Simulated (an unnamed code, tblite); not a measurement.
CdGa2Se4: GFN2-xTB, run from Python

These are simulated results from tblite 0.8.0, not measurements. The cell began as a measured structure and was relaxed with r2SCAN in plane waves (unnamed code). All runs are without spin polarisation.

The symmetry is I-4 (No. 82, tetragonal); a = 5.810 Å, c = 10.830 Å in the conventional setting, 26.11 Å³ an atom. Cd is surrounded by 4 Se at 2.66 Å; Ga is surrounded by 4 Se at 2.42 Å; Se is surrounded by 2 Ga at 2.42 Å and 1 Cd at 2.66 Å.

tblite solves periodic systems at the zone centre alone, so the script builds a cluster of 2×2×1 conventional cells (56 atoms), which folds in a coarse mesh of k points.

Input script:

```python
import json
from ase import Atoms
from ase.build import make_supercell
from ase.units import Bohr, GPa, Hartree
from tblite.interface import Calculator

atoms = Atoms(['Cd', 'Ga', 'Ga', 'Se', 'Se', 'Se', 'Se'],
              cell=[[-2.90491407, 2.90491407, 5.41494515], [2.90491407, -2.90491407, 5.41494515], [2.90491407, 2.90491407, -5.41494515]],
              scaled_positions=[[0.0, 0.0, 0.0], [0.75, 0.25, 0.5], [0.5, 0.5, 0.0], [0.400846449, 0.409633104, 0.535377521], [0.590366896, 0.125744417, -0.008786655], [0.874255583, 0.865468928, 0.464622479], [0.134531072, 0.599153551, 1.008786655]],
              pbc=True)
cluster = make_supercell(atoms, [[0, 2, 2], [2, 0, 2], [1, 1, 0]])
calc = Calculator('GFN2-xTB', cluster.numbers, cluster.positions / Bohr, lattice=cluster.cell[:] / Bohr, periodic=cluster.pbc)
calc.set('temperature', 0.02 / Hartree)
calc.set('max-iter', 150)
res = calc.singlepoint()
levels = res.get('orbital-energies') * Hartree
nv = round(res.get('orbital-occupations').sum() / 2)
cells = len(cluster) // len(atoms)
out = {'energy_per_cell': res.get('energy') * Hartree / cells, 'homo': levels[nv - 1], 'lumo': levels[nv],
       'stress': (-res.get('virial') * Hartree / cluster.get_volume() / GPa).tolist(), 'charges': res.get('charges')[:len(atoms)].tolist(), 'electrons': 2 * nv / cells}
json.dump(out, open('results.json', 'w'))
for key, value in out.items():
    print(key, value)
```

Command: `python run.py`.

The log:

```
------------------------------------------------------------
  cycle        total energy    energy error   density error
------------------------------------------------------------
      1     -124.4078140754  -1.2467899E+02   4.9814256E-01
      2     -128.4207129720  -4.0128989E+00   3.3522423E-01
      3     -128.6157556476  -1.9504268E-01   1.2675584E-01
      4     -128.6836036045  -6.7847957E-02   8.0066971E-02
      5     -128.5467060178   1.3689759E-01   5.6233828E-02
      6     -128.7014420409  -1.5473602E-01   2.3404364E-02
      7     -128.6982907664   3.1512745E-03   9.6221921E-03
      8     -128.7014762316  -3.1854652E-03   4.9899601E-03
      9     -128.7022280248  -7.5179323E-04   3.7251858E-04
     10     -128.7022269700   1.0548304E-06   2.0583934E-04
     11     -128.7022280930  -1.1229997E-06   1.1550618E-04
     12     -128.7022276945   3.9848985E-07   1.6380651E-04
     13     -128.7022285583  -8.6385691E-07   4.8777681E-05
     14     -128.7022286456  -8.7316948E-08   2.6972264E-05
     15     -128.7022286623  -1.6702387E-08   9.4738687E-06
------------------------------------------------------------

energy_per_cell -437.77075329092094
homo -10.845365629637387
lumo -7.643468503781948
stress [[3.015262450626992, 6.7854316552302604e-06, 3.0364373437420367e-05], [6.785431655152676e-06, 3.0152550833980993, -4.620410908617387e-06], [3.036437343744364e-05, -4.620410908544974e-06, 1.964029438565145]]
charges [0.057488174900848676, 0.25122906292423797, 0.20235574246141474, -0.12778179216788585, -0.12776926341320471, -0.12778528625347685, -0.12776621646622782]
electrons 32.0
```

The cycle table is in hartree for the whole cluster, and the lines after it are in eV (the energy for one cell). The printed stress is in GPa and positive in compression, and the pressure is its mean diagonal.

GFN2-xTB gives a gap of 3.20 eV. On the same cell, plane-wave PBE (unnamed code, 6×6×6 k points and the special points) gives a gap of 1.47 eV and r2SCAN a gap of 1.95 eV; on shared hosts these took about 34 and 75 core-seconds on the 7-atom cell. Semilocal gaps usually lie below measured ones. xTB was fitted to molecules, so gaps, charges and pressures of solids can be far off, and the gap also depends on the size of the cluster.

The same script was run on cells scaled at fixed shape and fractional coordinates:

```
volume (Å³/atom)  energy (meV/atom)  pressure (GPa, positive in compression)  gap (eV)
           22.98              126.4                                    11.18      3.74
           24.54               42.5                                     6.20      3.51
           26.11                0.0                                     2.66      3.20
           27.68              -13.2                                     0.16      2.86
           29.24               -5.2                                    -1.74      2.42
```

A Birch-Murnaghan fit puts the minimum at 27.78 Å³/atom, 6.4 % above the given cell, with a bulk modulus of 37 GPa at fixed shape.

xTB was fitted mostly to molecules, and a small cluster samples few k points, so gaps, pressures and kinks along a curve can be far from a solid's.

Spin-orbit coupling is left out.
